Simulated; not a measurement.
## CaMgSi: reading a single point

```
CELL_PARAMETERS angstrom
7.55014 0.00000 0.00000
0.00000 4.47468 0.00000
0.00000 0.00000 8.41362
ATOMIC_POSITIONS crystal
Ca 0.01955 0.25000 0.68067
Ca 0.48045 0.75000 0.18067
Ca 0.51955 0.25000 0.81933
Ca 0.98045 0.75000 0.31933
Si 0.27059 0.25000 0.38560
Si 0.22941 0.75000 0.88560
Si 0.77059 0.25000 0.11440
Si 0.72941 0.75000 0.61440
Mg 0.14414 0.25000 0.06382
Mg 0.35586 0.75000 0.56382
Mg 0.64414 0.25000 0.43618
Mg 0.85586 0.75000 0.93618
```

Method: PBE, no spin polarisation; PAW, plane waves to 420 eV, 5×8×4 Γ-centred mesh, fermi-dirac occupations (width 0.1 eV), atoms fixed.

(1) Are the atoms at rest?

(2) Give the Bader charges.

(3) Describe some of the short contacts.

(4) Metal or insulator?

(5) Is the cell too large or too small?

Origin: a database entry at a rescaled volume.

## Answers

(1) Nearly at rest: the largest force is 0.019 eV/Å.

(2) Bader charges in e: Ca +1.30, Mg +1.38, Si -2.68. In the mean Mg gives up most and Si takes most.

(3) Si–Mg at 2.77 Å: least valence density 0.17 e/Å³ and ELF 0.15 there. Ca–Si at 3.12 Å: least valence density 0.14 e/Å³ and ELF 0.19 there. Ca–Mg at 3.34 Å: least valence density 0.06 e/Å³ and ELF 0.09 there. These are pseudo-fields; inside the PAW spheres they differ from the all-electron ones.

(4) It is a metal on this mesh, though the bands barely overlap, with about 0.5 states/eV a cell as the mean within 0.25 eV of the Fermi level.

(5) The pressure is -1.5 GPa (compression positive), so with the atoms held at these fractions the cell would first shrink.

Run time: the run behind this (12 atoms in its input) took 3.5 min on one thread (processor not recorded). The program was a development build.
